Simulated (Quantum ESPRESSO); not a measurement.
A calculation with Quantum ESPRESSO 7.5 of Sn2Pt (native input, structure typed inline):

File pw.in:

```
&CONTROL
  calculation = 'scf'
  prefix = 'pwscf'
  outdir = './tmp'
  pseudo_dir = './pseudo'
  tprnfor = .true.
  tstress = .true.
  disk_io = 'low'
/
&SYSTEM
  ibrav = 0
  nat = 3
  ntyp = 2
  ecutwfc = 68
  ecutrho = 544
  nbnd = 31
  occupations = 'smearing'
  smearing = 'fd'
  degauss = 0.00367493
/
&ELECTRONS
  conv_thr = 6d-10
  electron_maxstep = 120
  mixing_beta = 0.5
/
ATOMIC_SPECIES
Pt   195.0840 pt_pbesol_v1.4.uspp.F.UPF
Sn   118.7100 sn_pbesol_v1.4.uspp.F.UPF
CELL_PARAMETERS angstrom
   0.0000000000    3.2125000000    3.2125000000
   3.2125000000    0.0000000000    3.2125000000
   3.2125000000    3.2125000000    0.0000000000
ATOMIC_POSITIONS crystal
Pt     0.0000000000    0.0000000000    0.0000000000
Sn     0.7500000000    0.7500000000    0.7500000000
Sn     0.2500000000    0.2500000000    0.2500000000
K_POINTS automatic
7 7 7 0 0 0
```

pp_density.in

```
&INPUTPP
  prefix = 'pwscf'
  outdir = './tmp'
  filplot = 'density.dat'
  plot_num = 0
/
&PLOT
  nfile = 1
  filepp(1) = 'density.dat'
  iflag = 3
  output_format = 6
  fileout = 'density.cube'
/
```

The input pp_potential.in:

```
&INPUTPP
  prefix = 'pwscf'
  outdir = './tmp'
  filplot = 'potential.dat'
  plot_num = 11
/
&PLOT
  nfile = 1
  filepp(1) = 'potential.dat'
  iflag = 3
  output_format = 6
  fileout = 'potential.cube'
/
```

Potentials or basis: GBRV 1.5 PBEsol.

The run is started by

```sh
$ OMP_NUM_THREADS=1 mpirun -n 2 pw.x -nk 2 -in pw.in > pw.out
$ OMP_NUM_THREADS=1 mpirun -n 1 pp.x -in pp_density.in > pp_density.out
$ OMP_NUM_THREADS=1 mpirun -n 1 pp.x -in pp_potential.in > pp_potential.out
```

Q: Write the same calculation in another form: ASE script, structure from a P1 CIF.

A: As run:

Contents of run.py:

```python
import numpy as np
from ase.calculators.espresso import Espresso, EspressoProfile
from ase.io import read

atoms = read('Sn2Pt.cif')

input_data = {
    'control': {'calculation': 'scf', 'prefix': 'pwscf', 'outdir': './tmp', 'tprnfor': True, 'tstress': True, 'disk_io': 'nowf'},
    'system': {'ecutwfc': 68.0, 'ecutrho': 544.0, 'nbnd': 31, 'occupations': 'smearing', 'smearing': 'fd', 'degauss': 0.00367493},
    'electrons': {'conv_thr': 6e-10, 'electron_maxstep': 120, 'mixing_beta': 0.5},
}
pseudopotentials = {'Sn': 'sn_pbesol_v1.4.uspp.F.UPF', 'Pt': 'pt_pbesol_v1.4.uspp.F.UPF'}
profile = EspressoProfile(command='mpirun -n 2 pw.x -nk 2', pseudo_dir='pseudo')
dft = Espresso(profile=profile, input_data=input_data, pseudopotentials=pseudopotentials, kpts=(7, 7, 7), koffset=(0, 0, 0))
atoms.calc = dft

print(f'energy {atoms.get_potential_energy():.8f} eV')
print('forces (eV/A)')
print(np.round(atoms.get_forces(), 6))
print('stress (eV/A^3, Voigt)')
print(np.round(atoms.get_stress(), 8))
print(f'Fermi level {dft.get_fermi_level():.4f} eV')
```

The input Sn2Pt.cif:

```cif
data_Sn2Pt
_cell_length_a 4.54316107
_cell_length_b 4.54316107
_cell_length_c 4.54316107
_cell_angle_alpha 60.00000000
_cell_angle_beta 60.00000000
_cell_angle_gamma 60.00000000
_space_group_name_H-M_alt 'P1'
_space_group_name_Hall 'P 1'
_space_group_IT_number 1
loop_
_space_group_symop_operation_xyz
'x,y,z'
loop_
_atom_site_label
_atom_site_type_symbol
_atom_site_symmetry_multiplicity
_atom_site_Wyckoff_symbol
_atom_site_fract_x
_atom_site_fract_y
_atom_site_fract_z
_atom_site_occupancy
Pt1 Pt 1 a 0.0000000000 0.0000000000 0.0000000000 1
Sn1 Sn 1 a 0.7500000000 0.7500000000 0.7500000000 1
Sn2 Sn 1 a 0.2500000000 0.2500000000 0.2500000000 1
```

Potentials or basis: GBRV 1.5 PBEsol.

The run is started by

```console
$ OMP_NUM_THREADS=1 python run.py
```

Both were run:

|  | native input, structure typed inline | ASE script, structure from a P1 CIF |
| --- | --- | --- |
| Pressure | 1.3 GPa | 1.3 GPa |
| Band gap on the k mesh | none (metal or under the smearing width) | none (metal or under the smearing width) |

Keys that steer only the numerical path or the files written may differ.

Timing: of two timed runs behind this (PBEsol single point; inputs of 3 atoms), the shorter needed 52 s of wall time and the longer 85 s, on 2 MPI ranks of Arm Neoverse V2. The hosts were shared with other jobs.
